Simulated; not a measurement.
# TaC (Fm-3m): calculation of the elastic constants in Python

The task is a calculation of the elastic constants, for TaC (Fm-3m).

Program: an electronic-structure code, driven from Python. Level of theory: DFT PBE, plane waves, PAW. These are calculated values, not measurements.

**Experimental background.**

Rietveld refinement of X-ray data from a commercial powder gives $a = 4.4557 \pm 0.0001$ Å at room temperature [1]. A 150 nm sputtered (111) film on sapphire, annealed at 1600 °C, is slightly rhombohedral, with a cell angle of 89.7° [2]; this describes the supported film, not the bulk cubic phase.

Magnetic susceptibility places the superconducting transition at 10.3 K both in loose powder [1] and in a flux-grown single crystal [3]. An s-wave fit to the crystal's specific heat gives a lower 9.7 K [3]. A 3 nm epitaxial (111) film on 4H-SiC has its resistive transition at 9.1 K, which the source considers consistent with stoichiometric cubic TaC [4]. Carbon vacancies, common in this carbide, lower the transition temperature.

The normal-state electronic specific-heat coefficient is $3.1 \pm 0.8$ mJ mol$^{-1}$ K$^{-2}$ for pressed powder [1]. The crystal gives 2.21 mJ mol$^{-1}$ K$^{-2}$, from a fit that left the coefficient free in case part of the sample was not superconducting [3]. Electron-phonon coupling raises this coefficient above the bare band-structure value by a factor $1+\lambda$.

The coupling constant $\lambda$, derived from the McMillan formula with $\mu^* = 0.13$, is $0.65 \pm 0.03$ for the powder [1] and 0.986 for the crystal [3]. With nearly equal transition temperatures, the difference lies in the Debye temperatures used; the larger $\lambda$ rests on a resistive one that is unusually low for so stiff a carbide, and is therefore doubtful.

Sources

[1] "Superconductivity and topological aspects of the rock-salt carbides NbC and TaC" (2020, arXiv:2006.02321)
[2] "Designing low-cost TaC virtual substrates for $Al_xGa_{1-x}N$ epitaxy" (2022, arXiv:2208.11769)
[3] "Superconductivity in centrosymmetric topological superconductor candidate TaC" (2021, arXiv:2102.02003)
[4] "Bottom-up growth of monolayer honeycomb SiC" (2023, arXiv:2301.06498)

The runs below aren't set against these values.

## 1. The structure

It takes space group Fm-3m (No. 225, cubic). The conventional cell has a = 4.446 Å, b = 4.446 Å, c = 4.446 Å, α = 90.00°, β = 90.00°, γ = 90.00°. Around Ta (site symmetry m-3m) lie 6 C at 2.22 Å. C (site symmetry m-3m) is surrounded by 6 Ta at 2.22 Å.

The script holds or builds the structure itself.

## 2. Script

The input, run_elastic.py:

```python
"""Stiffness tensor and moduli of TaC."""

import warnings

import dft as az
import numpy as np

warnings.simplefilter("ignore", az.DeckWarning)

lattice = az.Lattice.of(
    [0.0, 2.223, 2.223],
    [2.223, 0.0, 2.223],
    [2.223, 2.223, 0.0],
)
sites = [
    ("Ta", [0.0, 0.0, 0.0]),
    ("C", [0.5, 0.5, 0.5]),
]
structure = az.Crystal(lattice=lattice)
for symbol, position in sites:
    structure = structure.atom(symbol, position)

model = structure.calculation().functional("PBE").occupations("fermi_dirac", width=0.1).kpoints(20, 20, 20)
outcome = model.elastic("relaxed_ion").run(threads=1, backend="cpu")
elastic = outcome.elastic

print(np.array2string(np.round(elastic.c_gpa, 1) + 0.0, suppress_small=True))
print("Voigt stress of the unstrained cell (GPa, tension positive):", np.round(elastic.sigma0_gpa, 3) + 0.0)
print("smallest eigenvalue of C:", round(elastic.stability.min_eigenvalue_gpa, 1), "GPa; stable:", elastic.stability.stable)
# averaged moduli need a positive definite tensor
if elastic.stability.min_eigenvalue_gpa > 0:
    m = elastic.moduli
    print(f"K = {m.k_hill_gpa:.1f}, G = {m.g_hill_gpa:.1f}, E = {m.youngs_gpa:.1f} GPa, Poisson ratio {m.poisson:.3f}, K/G = {m.k_hill_gpa / m.g_hill_gpa:.2f}")
```

## 3. Launch

Launch:

```bash
python run_elastic.py
```

The log of the run:

```text
[[781.7 137.2 137.2   0.    0.    0. ]
 [137.2 781.7 137.2   0.    0.    0. ]
 [137.2 137.2 781.7   0.    0.    0. ]
 [  0.    0.    0.  184.6   0.    0. ]
 [  0.    0.    0.    0.  184.6   0. ]
 [  0.    0.    0.    0.    0.  184.6]]
Voigt stress of the unstrained cell (GPa, tension positive): [-6.79 -6.79 -6.79  0.    0.    0.  ]
smallest eigenvalue of C: 184.6 GPa; stable: True
K = 352.0, G = 231.1, E = 568.8 GPa, Poisson ratio 0.231, K/G = 1.52
```

It took 1.9 min on 1 thread of Arm Neoverse V1, shared host; peak memory 0.75 GiB.

## 4. Size and end state of the run

From the engine's report, whether the script printed it or not:

```tsv
item	value
SCF cycles in all	43
k-points solved	256
plane waves	411
bands	13
valence electrons	17
free energy (eV)	-10184.38680
Fermi level (eV)	20.170
pressure (GPa; positive when compressed)	6.79
```

## 5. The elastic tensor

C in GPa, Voigt order xx yy zz yz xz xy:

```
781.7 137.2 137.2   0.0   0.0   0.0
137.2 781.7 137.2   0.0   0.0   0.0
137.2 137.2 781.7   0.0   0.0   0.0
  0.0   0.0   0.0 184.6   0.0   0.0
  0.0   0.0   0.0   0.0 184.6   0.0
  0.0   0.0   0.0   0.0   0.0 184.6
```

Its eigenvalues (GPa): 184.6, 184.6, 184.6, 644.5, 644.5, 1056.0.

## 6. Summary of results

| quantity | value |
| --- | --- |
| free energy | -10184.3868 eV (-5092.1934 eV/atom) |
| gap on the mesh | none |
| pressure | 6.79 GPa |
| largest force | 0.000 eV/Å |
| bulk modulus (Hill) | 352.0 GPa |
| shear modulus (Hill) | 231.1 GPa |
| least eigenvalue of C | 184.6 GPa |

**Reading.** All eigenvalues of C are positive, so the cell resists every small strain. The ratio K/G is 1.52, on the brittle side of Pugh's 1.75. The unstrained cell carries a stress of up to 6.8 GPa, so these aren't the constants at zero pressure. Filled and empty levels meet on the mesh: no gap at this level. The pressure of 6.8 GPa means that the cell would grow if relaxed at this level. All forces vanish by symmetry. Notes:
- The run is spin-unpolarised.
- The cell isn't relaxed first, so the values belong to this volume.
- A Fermi-Dirac width this large means warm electrons, whose thermal share enters the free energy.
- Spin-orbit coupling, which matters for elements this heavy, is left out.
- At these settings the cell as given stands under about 7 GPa, so it isn't at this functional's equilibrium volume.
- The starting cell is as deposited in a crystallographic database.
- Shear constants of a metal converge slowly with the k-point mesh and can be wrong in sign on a coarse one; the constants belong to the cell that was strained.
